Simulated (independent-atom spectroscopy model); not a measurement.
Peak areas are calculated for a homogeneous solid (computed cross sections, dipole angular factors, TPP-2M paths, tabulated binding energies of the elements, no chemical shifts). The TPP-2M gap parameter is set to 0, which shortens the paths if the solid is an insulator. Listed are full shells bound by more than 14 eV, with kinetic energy above 150 eV and area above 1 % of the strongest (a doublet is listed only if both partners pass the cuts on binding and kinetic energy, and then whole if its stronger partner passes 1 %); Auger lines and the 2s levels of N, O and F are left out, and shallow levels are bands in real solids. Conditions: photon energy 1486.7 eV, 54.7° between source and analyser; density 3.75 g/cm³.

Q: Every element of the compound shows at least one peak. Which elements are present, and in what ratio?

```
binding energy (eV)  relative intensity
               18.3                 3.2
               34.8                 2.5
               58.3                12.0
               63.7                 6.1
               97.0                 5.5
              294.6                19.9
              297.3                10.2
              368.3                76.4
              374.0                52.5
              378.6                16.7
              573.0                50.9
              603.8                24.7
              685.4               100.0
              719.0                16.5
```

In this model the signal per atom, relative to the largest, is 0.261 for the peak at 294.6, 1.00 for the peak at 368.3, 0.327 for the peak at 685.4.

A: KAgF₄. Assignments: 18.3 K 3p, 34.8 K 3s, 58.3 Ag 4p3/2, 63.7 Ag 4p1/2, 97.0 Ag 4s, 294.6 K 2p3/2, 297.3 K 2p1/2, 368.3 Ag 3d5/2, 374.0 Ag 3d3/2, 378.6 K 2s, 573.0 Ag 3p3/2, 603.8 Ag 3p1/2, 685.4 F 1s, 719.0 Ag 3s. Intensity over signal per atom gives K 19.9/0.261 ≈ 76, Ag 76.4/1.00 ≈ 76, F 100.0/0.327 ≈ 310, in the ratio 1 : 1 : 4.
